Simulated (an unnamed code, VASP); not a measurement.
Given: the input of a run of the unnamed code on SnS2 (Berndtite-2T).

input.yaml

```yaml
crystal:
  lattice:
    - [3.639, 0.0, 0.0]
    - [-1.8195, 3.1514664444, 0.0]
    - [0.0, 0.0, 5.868]
  atoms:
    - { symbol: Sn, position: [0.0, 0.0, 0.0] }
    - { symbol: S, position: [0.6666666667, 0.3333333333, 0.75] }
    - { symbol: S, position: [0.3333333333, 0.6666666667, 0.25] }
hamiltonian:
  xc: pbe
  pseudopotentials: { kind: paw }
kpoints:
  mp_grid: { grid: [8, 8, 5] }
scf:
  occupations: { method: fixed }
output:
  eigenvalues: true
dielectric:
  method: response
```

Potentials or basis: unnamed-code PAW.

The run is started by

```console
$ dft run input.yaml --threads 2 --pin off --max-ram 5632MiB --backend cpu --events-out ev --progress --plain --runs-dir out
```

Problem. Translate it to VASP 6.6.1. Potentials there: VASP PAW PBE potentials, release 64 (Sn_d, S).

Solution. As run (the cutoff follows the program's own potentials):

INCAR

```
SYSTEM = SnS2
PREC     = Accurate       ! precision mode
ENCUT    = 520            ! plane-wave cutoff, eV
EDIFF    = 1E-8           ! SCF threshold, eV
ISMEAR   = -1             ! smearing method
SIGMA    = 0.05           ! smearing width, eV
LREAL    = .FALSE.        ! projectors in reciprocal space
LASPH    = .TRUE.         ! aspherical terms in the spheres
NELM     = 60             ! most SCF steps
ALGO     = Normal         ! electronic algorithm
ISIF     = 2              ! what is computed and relaxed
LWAVE    = .FALSE.        ! write WAVECAR
LCHARG   = .FALSE.        ! write CHGCAR
GGA      = PE             ! functional
LEPSILON = .TRUE.         ! dielectric tensor by DFPT
IBRION   = 8              ! ionic algorithm
```

Contents of KPOINTS:

```
Automatic mesh
0
G
  8 8 5
  0 0 0
```

Contents of POSCAR:

```
SnS2
1.0
    3.6390000000      0.0000000000      0.0000000000
   -1.8195000000      3.1514664444      0.0000000000
    0.0000000000      0.0000000000      5.8680000000
Sn S
1 2
Direct
    0.0000000000      0.0000000000      0.0000000000
    0.6666666667      0.3333333333      0.7500000000
    0.3333333333      0.6666666667      0.2500000000
```

Potentials or basis: VASP PAW PBE potentials, release 64 (Sn_d, S).

Command:

```bash
$ cat potpaw_PBE.64/Sn_d/POTCAR potpaw_PBE.64/S/POTCAR > POTCAR
$ mpirun -np 1 vasp_std > vasp.out
```

Both were run:

|  | VASP | unnamed code | unnamed code less VASP |
| --- | --- | --- | --- |
| gap on the k mesh at the Fermi level (eV) | 1.48 | 1.46 | -0.014 |
| least direct gap on the mesh (eV) | 1.95 | 1.95 | 0.000 |
| mean electronic dielectric constant | 7.68 | 7.66 | -0.017 |
| mean Born charge of the atom that differs most (e) | 3.90 | 3.88 | -0.018 |

Caveats: spin-orbit coupling is left out, which moves the levels of the heavy elements; an odd mesh through Γ misses points on the zone boundary, where band edges often lie (VASP); odd divisions of the mesh miss points on the zone boundary, where band edges often lie, so the gap on the mesh can be too wide (unnamed code).

Time and hardware:

|  | unnamed code | VASP |
| --- | --- | --- |
| wall time | 128 s | not given |
| run on | 2 threads | 1 core |
| processor | Intel Xeon at 2.5 GHz (Skylake/Cascade Lake) | Intel Xeon Platinum 8488C (Sapphire Rapids) |
| launch command | `dft run input.yaml --threads 2 --pin off --max-ram 5632MiB --backend cpu --events-out ev --progress --plain --runs-dir out` | `mpirun -np 1 vasp_std > vasp.out` |

Each time is that of a single run on a shared host, so it is rough. A time includes anything else that the run computed. The unnamed code was a development build.
